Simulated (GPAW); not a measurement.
# MnPd (Pm-3m) in GPAW: a series of runs, part 2 of 2

GPAW 26.7.0. Earlier steps stand in the parts before.

## Step 3: Single point, LDA+U, collinear spin, ferromagnetic start

Contents of run.py:

```python
from ase.dft.bandgap import bandgap
from ase.io import read, write
from ase.units import GPa
from gpaw import GPAW, PW

atoms = read('POSCAR')
atoms.set_initial_magnetic_moments([0.0, 4.0])

calc = GPAW(mode=PW(600),
            xc='LDA',
            kpts={'size': (9, 9, 9), 'gamma': True},
            occupations={'name': 'fermi-dirac', 'width': 0.05},
            setups={'Pd': ':d,2.0'},
            nbands=29,
            convergence={'density': 1e-05, 'energy': 1e-05},
            maxiter=150,
            txt='gpaw.txt')
atoms.calc = calc
energy = atoms.get_potential_energy()
forces = atoms.get_forces()
stress = atoms.get_stress()
calc.write('gs.gpw')
write('result.traj', atoms)
print(f'Energy: {energy:.6f} eV')
print('Forces (eV/A):')
print(forces.round(4))
print('Stress (GPa):', (stress / GPa).round(3))
print('Moments:', calc.get_magnetic_moments().round(3))
print('Fermi level:', round(calc.get_fermi_level(), 4), 'eV')
print(f'Gap: {bandgap(calc)[0]:.4f} eV, direct: {bandgap(calc, direct=True)[0]:.4f} eV')
```

Contents of POSCAR:

```
MnPd
1.0
    3.1101250800      0.0000000000      0.0000000000
    0.0000000000      3.1101250800      0.0000000000
    0.0000000000      0.0000000000      3.1101250800
Pd Mn
1 1
Direct
    0.5000000000      0.5000000000      0.5000000000
    0.0000000000      0.0000000000      0.0000000000
```

Potentials or basis: the program's PAW data sets (release 1.2.1) made for this functional, pw.

Command:

```bash
$ OMP_NUM_THREADS=1 python run.py
```

gpaw.txt:

```text
__  _  _
 | _ |_)|_||  |
 |__||  | ||/\| - 26.7.0

Input parameters:
  mode=PW(ecut=600.0),
  convergence={'density': 1e-05, 'energy': 1e-05},
  kpts=MonkhorstPack(size=(9, 9, 9), gamma=True),
  maxiter=150,
  nbands=29,
  occupations=Occupations(name='fermi-dirac', width=0.05),
  setups={'Pd': ':d,2.0'},
  xc=XC(name='LDA')

Diagonalizing LCAO Hamiltonian
Converting LCAO to pw mode
   .-------.
  /|       |
 * |       |
 | |  Pd   |
 | .-------.
 |/       /
 Mn------*

Atoms  # Å, Bohr magnetons
|   | symbol |        x |        y |        z |    initial magnetic moments |
|---|--------|----------|----------|----------|-----------------------------|
| 0 |     Pd | 1.555063 | 1.555063 | 1.555063 | ( 0.0000,  0.0000,  0.0000) |
| 1 |     Mn | 0.000000 | 0.000000 | 0.000000 | ( 0.0000,  0.0000,  4.0000) |

Unit cell  # Å
| periodic |        x |        y |        z |  lengths |    angles |
|----------|----------|----------|----------|----------|-----------|
|      yes | 3.110125 | 0.000000 | 0.000000 | 3.110125 | 90.000000 |
|      yes | 0.000000 | 3.110125 | 0.000000 | 3.110125 | 90.000000 |
|      yes | 0.000000 | 0.000000 | 3.110125 | 3.110125 | 90.000000 |

Number of symmetries: 48
Symmetry operations  # r_c * U_cc + t_c -> r_c
|    | kind |            matrix            |
|----|------|------------------------------|
|  0 |  E   |  1, 0, 0,  0, 1, 0,  0, 0, 1 |
|  1 |  σ   |  1, 0, 0,  0, 1, 0,  0, 0,-1 |
|  2 |  σ   |  1, 0, 0,  0, 0, 1,  0, 1, 0 |
|  3 |  C4  |  1, 0, 0,  0, 0, 1,  0,-1, 0 |
|  4 |  C4  |  1, 0, 0,  0, 0,-1,  0, 1, 0 |
|  5 |  σ   |  1, 0, 0,  0, 0,-1,  0,-1, 0 |
|  6 |  σ   |  1, 0, 0,  0,-1, 0,  0, 0, 1 |
|  7 |  C2  |  1, 0, 0,  0,-1, 0,  0, 0,-1 |
|  8 |  σ   |  0, 1, 0,  1, 0, 0,  0, 0, 1 |
|  9 |  C2  |  0, 1, 0,  1, 0, 0,  0, 0,-1 |
| 10 |  C3  |  0, 1, 0,  0, 0, 1,  1, 0, 0 |
| 11 |  S6  |  0, 1, 0,  0, 0, 1, -1, 0, 0 |
| 12 |  S6  |  0, 1, 0,  0, 0,-1,  1, 0, 0 |
| 13 |  C3  |  0, 1, 0,  0, 0,-1, -1, 0, 0 |
| 14 |  C4  |  0, 1, 0, -1, 0, 0,  0, 0, 1 |
| 15 |  S4  |  0, 1, 0, -1, 0, 0,  0, 0,-1 |
| 16 |  C3  |  0, 0, 1,  1, 0, 0,  0, 1, 0 |
| 17 |  S6  |  0, 0, 1,  1, 0, 0,  0,-1, 0 |
| 18 |  σ   |  0, 0, 1,  0, 1, 0,  1, 0, 0 |
| 19 |  C4  |  0, 0, 1,  0, 1, 0, -1, 0, 0 |
| 20 |  C2  |  0, 0, 1,  0,-1, 0,  1, 0, 0 |
| 21 |  S4  |  0, 0, 1,  0,-1, 0, -1, 0, 0 |
| 22 |  S6  |  0, 0, 1, -1, 0, 0,  0, 1, 0 |
| 23 |  C3  |  0, 0, 1, -1, 0, 0,  0,-1, 0 |
| 24 |  S6  |  0, 0,-1,  1, 0, 0,  0, 1, 0 |
| 25 |  C3  |  0, 0,-1,  1, 0, 0,  0,-1, 0 |
| 26 |  C4  |  0, 0,-1,  0, 1, 0,  1, 0, 0 |
| 27 |  σ   |  0, 0,-1,  0, 1, 0, -1, 0, 0 |
| 28 |  S4  |  0, 0,-1,  0,-1, 0,  1, 0, 0 |
| 29 |  C2  |  0, 0,-1,  0,-1, 0, -1, 0, 0 |
| 30 |  C3  |  0, 0,-1, -1, 0, 0,  0, 1, 0 |
| 31 |  S6  |  0, 0,-1, -1, 0, 0,  0,-1, 0 |
| 32 |  C4  |  0,-1, 0,  1, 0, 0,  0, 0, 1 |
| 33 |  S4  |  0,-1, 0,  1, 0, 0,  0, 0,-1 |
| 34 |  S6  |  0,-1, 0,  0, 0, 1,  1, 0, 0 |
| 35 |  C3  |  0,-1, 0,  0, 0, 1, -1, 0, 0 |
| 36 |  C3  |  0,-1, 0,  0, 0,-1,  1, 0, 0 |
| 37 |  S6  |  0,-1, 0,  0, 0,-1, -1, 0, 0 |
| 38 |  σ   |  0,-1, 0, -1, 0, 0,  0, 0, 1 |
| 39 |  C2  |  0,-1, 0, -1, 0, 0,  0, 0,-1 |
| 40 |  σ   | -1, 0, 0,  0, 1, 0,  0, 0, 1 |
| 41 |  C2  | -1, 0, 0,  0, 1, 0,  0, 0,-1 |
| 42 |  C2  | -1, 0, 0,  0, 0, 1,  0, 1, 0 |
| 43 |  S4  | -1, 0, 0,  0, 0, 1,  0,-1, 0 |
| 44 |  S4  | -1, 0, 0,  0, 0,-1,  0, 1, 0 |
| 45 |  C2  | -1, 0, 0,  0, 0,-1,  0,-1, 0 |
| 46 |  C2  | -1, 0, 0,  0,-1, 0,  0, 0, 1 |
| 47 |  i   | -1, 0, 0,  0,-1, 0,  0, 0,-1 |

BZ-sampling:
  Number of BZ points: 729
  Number of IBZ points: 35

  Monkhorst-Pack size: [9, 9, 9]
  Monkhorst-Pack shift: [0, 0, 0]

K-points  # in reciprocal-cell coordinates
|     |                                coordinates |     weight |
|-----|--------------------------------------------|------------|
|   0 | (  0.00000000,   0.00000000,   0.00000000) | 0.00137174 |
|   1 | (  0.11111111,   0.00000000,   0.00000000) | 0.00823045 |
|   2 | (  0.11111111,   0.11111111,   0.00000000) | 0.01646091 |
|   3 | (  0.11111111,   0.11111111,   0.11111111) | 0.01097394 |
|   4 | (  0.22222222,   0.00000000,   0.00000000) | 0.00823045 |
|   5 | (  0.22222222,   0.11111111,   0.00000000) | 0.03292181 |
|   6 | (  0.22222222,   0.11111111,   0.11111111) | 0.03292181 |
|   7 | (  0.22222222,   0.22222222,   0.00000000) | 0.01646091 |
|   8 | (  0.22222222,   0.22222222,   0.11111111) | 0.03292181 |
|   9 | (  0.22222222,   0.22222222,   0.22222222) | 0.01097394 |
| ... |                                            |            |
|  34 | (  0.44444444,   0.44444444,   0.44444444) | 0.01097394 |

Plane wave coefficients: 1021
Cutoff: 600.0 eV

Spin-components: 2 (collinear spins)
Bands:           29
Projectors:      12
Spin-degeneracy: 1
Datatype:        complex128

Parallelization:
  kpt:    1
  domain: 1
  band:   1

Density:
  Valence electrons: 31.0
  Components: 2
  Grid points: [18 18 18]
  Charge: 0.0  # |e|

Potential:
  Grid points: [18 18 18]

species:
  Pd:
    name:    Palladium
    Z:       46.0
    valence: 16
    core:    30
    charge:  0.0  # [|e|]
    Hubbard: {U: 2.0,  # eV
              l: 2,
              scale: True}
    compensation charges:
      type: gauss
      rc: 0.38  # [Å]
      lmax: 2
    cutoffs:
      filter: 2.38  # [Å]
      core: 2.28  # [Å]
    projectors
    | kind |    occ | energy [eV] | rcut [Å] |
    |------|--------|-------------|----------|
    |   5s |  0.000 |      -3.604 |    1.228 |
    |   4p |  6.000 |     -51.371 |    1.360 |
    |   5p |  0.000 |      -0.356 |    1.360 |
    |   4d | 10.000 |      -4.308 |    1.228 |
    |    s |        |      23.607 |    1.228 |
    |    d |        |      22.904 |    1.228 |

    Using partial waves for Pd as LCAO basis

  Mn:
    name:    Manganese
    Z:       25.0
    valence: 15
    core:    10
    charge:  0.0  # [|e|]
    compensation charges:
      type: gauss
      rc: 0.38  # [Å]
      lmax: 2
    cutoffs:
      filter: 2.14  # [Å]
      core: 0.86  # [Å]
    projectors
    | kind |    occ | energy [eV] | rcut [Å] |
    |------|--------|-------------|----------|
    |   3s |  2.000 |     -85.387 |    1.275 |
    |   4s |  2.000 |      -5.282 |    1.275 |
    |   3p |  6.000 |     -54.493 |    1.281 |
    |   4p |  0.000 |      -1.471 |    1.281 |
    |   3d |  5.000 |      -7.009 |    1.138 |
    |    d |        |      20.203 |    1.138 |

    Using partial waves for Mn as LCAO basis

Reference energy: -168553.550072  # eV

eigensolver:
  PPCG
  Converge bands: occupied
  niter=2

density mixing:
  MSR1-Mixer
  Pratt-step length: 0.05
  Maximum mixing coefficient: 0.75
  Old densities: 10
  SVD Regularization: 0.005
  Good broyden scale: 1.0
  Trust region scale: 1.0
  Backstep threshold: 4.0
  History deletion threshold: 6.0
  Fourier metric: weight=20.0, sigma=0.015

occupation numbers:
  Fermi-Dirac:
    width: 0.0500  # eV

poisson solver:
  ecut: 4800.0  # eV

xc functional:
  name: None

convergence criteria:
- Maximum integral of absolute [dens]ity change: 1e-05 electrons / valence electron
- Maximum [total energy] change in last 3 cyles: 1e-05 eV / valence electron
- Maximum integral of absolute [eigenst]ate change: 4e-08 eV^2 / valence electron
maximum number of iterations: 150

SCF iterations
|iter     | |      energy | eigst |  dens |  magmom |
|---------|-|-------------|-------|-------|---------|
|iter:   1| |  -18.858068 | +0.11 |       |  +4.0037|
|iter:   2| |  -15.932839 | -1.88 | -0.65 |  +3.9684|
|iter:   3| |  -15.385300 | -2.39 | -1.07 |  +4.0140|
|iter:   4| |  -15.181994 | -2.12 | -1.30 |  +4.1045|
|iter:   5| |  -15.157635 | -3.55 | -1.63 |  +4.1410|
|iter:   6| |  -15.146473 | -3.63 | -1.76 |  +4.2136|
|iter:   7| |  -15.149202 | -3.85 | -1.95 |  +4.3168|
|iter:   8| |  -15.148382 | -4.90 | -2.47 |  +4.3235|
|iter:   9| |  -15.148437 | -5.76 | -2.95 |  +4.3174|
|iter:  10| |  -15.148402c| -6.23 | -3.12 |  +4.3203|
|iter:  11| |  -15.148391c| -8.06c| -3.65 |  +4.3216|
|iter:  12| |  -15.148374c| -7.82c| -3.83 |  +4.3242|
|iter:  13| |  -15.148373c| -7.99c| -4.61 |  +4.3244|
|iter:  14| |  -15.148373c| -8.30c| -4.88 |  +4.3244|
|iter:  15| |  -15.148373c| -9.26c| -5.60c|  +4.3244|

Converged in 15 steps
Energy contributions relative to reference atoms: (reference = -168553.550072)

Energy contributions:
  Kinetic:           6.767419
  Coulomb:          -9.104645
  Zero:             -0.119607
  External:          0.000000
  Xc:              -12.683705
  Entropy:          -0.015672
  Spinorbit:         0.000000
  ----------------------------
  Free energy:     -15.156210
  Extrapolated:    -15.148373

dipole moment: (-6.998127, -6.998127, -6.998127)  # |e|*Ang

Total magnetic moment: (0.000000, 0.000000, 4.324353)

Local magnetic moments
|        x |        y |        z |
|----------|----------|----------|
| 0.000000 | 0.000000 | 0.352753 |  # Pd   0
| 0.000000 | 0.000000 | 3.730949 |  # Mn   1

Fermi level: 8.272
Eigenvalues  # (at kpt = [0.000, 0.000, 0.000])
| band index |      eig [eV] | occ [0-1] |      eig [eV] | occ [0-1] |
|------------|---------------|-----------|---------------|-----------|
|          0 |       -72.094 |     1.000 |       -68.074 |     1.000 |
|        ... |               |           |               |           |
|          8 |         2.693 |     1.000 |         3.581 |     1.000 |
|          9 |         2.693 |     1.000 |         3.581 |     1.000 |
|         10 |         4.826 |     1.000 |         5.669 |     1.000 |
|         11 |         4.826 |     1.000 |         5.669 |     1.000 |
|         12 |         4.826 |     1.000 |         5.669 |     1.000 |
|         13 |         6.450 |     1.000 |         9.244 |     0.000 |
|         14 |         6.450 |     1.000 |         9.244 |     0.000 |
|         15 |         7.437 |     1.000 |        10.411 |     0.000 |
|         16 |         7.437 |     1.000 |        10.411 |     0.000 |
|         17 |         7.437 |     1.000 |        10.411 |     0.000 |
|         18 |        15.981 |     0.000 |        16.655 |     0.000 |
|         19 |        15.981 |     0.000 |        16.655 |     0.000 |
|         20 |        15.981 |     0.000 |        16.655 |     0.000 |
|         21 |        22.528 |     0.000 |        23.856 |     0.000 |
|         22 |        22.528 |     0.000 |        23.856 |     0.000 |
|        ... |               |           |               |           |
|         28 |        34.076 |     0.000 |        34.582 |     0.000 |

No gap
No difference between direct/indirect transitions

Forces  # eV/Ang
|        x |       y |       z |
|----------|---------|---------|
|  0.00000 | 0.00000 | 0.00000 |  # Pd   0
| -0.00000 | 0.00000 | 0.00000 |  # Mn   1

Stress tensor  # eV/Ang^3
|        x |        y |        z |
|----------|----------|----------|
| 0.072959 | 0.000000 | 0.000000 |
| 0.000000 | 0.072959 | 0.000000 |
| 0.000000 | 0.000000 | 0.072959 |

# Writing to gs.gpw (mode='')
```

Results:

```
Free energy            : -15.1562 eV
Pressure               : -11.7 GPa
Band gap on the k mesh : none (metal or under the smearing width)
Net moment             : 4.32 μB per cell
Site moments           : Pd +0.35; Mn +3.73 μB
```

Levels at points of the mesh, in eV from the Fermi level:
Spin up:
| k point | band 16 | band 17 | band 18 | band 19 | band 20 | band 21 |
| --- | --- | --- | --- | --- | --- | --- |
| (0.00, 0.00, 0.00) | -0.84 | -0.84 | -0.84 | 7.71 | 7.71 | 7.71 |
Spin down:
| k point | band 9 | band 10 | band 11 | band 12 | band 13 | band 14 | band 15 | band 16 | band 17 | band 18 |
| --- | --- | --- | --- | --- | --- | --- | --- | --- | --- | --- |
| (0.00, 0.00, 0.00) | -4.69 | -4.69 | -2.60 | -2.60 | -2.60 | 0.97 | 0.97 | 2.14 | 2.14 | 2.14 |

Caveat: the U is typed as a test and isn't derived for this compound. The state reached can hang on the start; a lower one may exist.
